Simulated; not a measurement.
## Band structure of Al

```yaml
crystal:
  lattice:
    - [0.00000, 2.02398, 2.02398]
    - [2.02398, 0.00000, 2.02398]
    - [2.02398, 2.02398, 0.00000]
  atoms:
    - { symbol: Al, position: [0.00000, 0.00000, 0.00000] }
```

The cell is COD entry 4313206, as deposited and not checked against the literature; nothing was relaxed.

These are results of an electronic-structure code, DFT, r2SCAN, all-electron LAPW, scalar-relativistic, not measurements.

The runs use a Γ-centred 14×14×14 k mesh, Fermi–Dirac smearing of 0.05 eV, basis error target 1 meV/atom, no spin polarisation.

Points in fractions of the reciprocal vectors of this cell: Γ (0, 0, 0), X (0.5, 0, 0.5), U (0.625, 0.25, 0.625), K (0.375, 0.375, 0.75), L (0.5, 0.5, 0.5), W (0.5, 0.25, 0.75). The path joins them by straight lines in the order Γ–X–U–K–Γ–L–W–X; legs that retrace an earlier one aren't tabulated. Energies are in eV from the Fermi level.

Task: Is there a gap?

Result: none: with an odd electron count and no spin polarisation the bands can't all be full, a metal in this set-up (spin order or a larger cell could open a gap).

Task: List the levels between -5 and 5 eV at the symmetry points.

Result: 
Γ: none in this range
X: -3.13, -1.62
U: -2.03, -1.50, -0.25
K: -2.03, -1.50, -0.25
L: -4.97, -4.50
W: -0.92 (×2), 0.07, 1.51

Cost: the run behind this took 3.8 s (wall time) on one thread of Arm Neoverse V1, with a peak memory of 0.22 GiB. Command: `dft run input.yaml --threads 1 --pin off --max-ram 2048MiB --backend cpu --events-out ev --progress --plain --runs-dir out`. The host was shared with other jobs. The program was a development build.
